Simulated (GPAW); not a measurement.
The system is NbIr.

```
Ir Nb
1.0
     2.85035    0.00000    0.00000
     0.00000    2.85035    0.00000
     0.00000    0.00000    3.86100
Ir Nb
1 1
Direct
  0.00000 0.00000 0.00000
  0.50000 0.50000 0.50000
```

Base run:

| Quantity | Value |
| --- | --- |
| Program | GPAW 26.7.0 |
| Functional | LDA |
| Potentials or basis | the program's PAW data sets (release 1.2.1) made for this functional |
| Cutoff | 600 eV |
| Basis | pw |
| k mesh | 9 × 9 × 7 |
| Occupations | fermi-dirac, width 0.05 eV |
| Spin | no spin polarisation |

Its results: band gap on the k mesh none (metal or under the smearing width); pressure -8.9 GPa.

The run is repeated on the same cell with these changes: functional from LDA to revPBE. What comes out?

Band gap on the k mesh none (metal or under the smearing width); pressure 7.8 GPa.

revPBE binds less tightly than LDA, so the same cell stands under more pressure.

Wall time of the runs with 2 atoms in the input: LDA single point, 41 s; revPBE single point, 43 s. They ran on one thread of Arm Neoverse V1. This isn't a like-for-like benchmark. The hosts were shared with other jobs, which can slow a run.
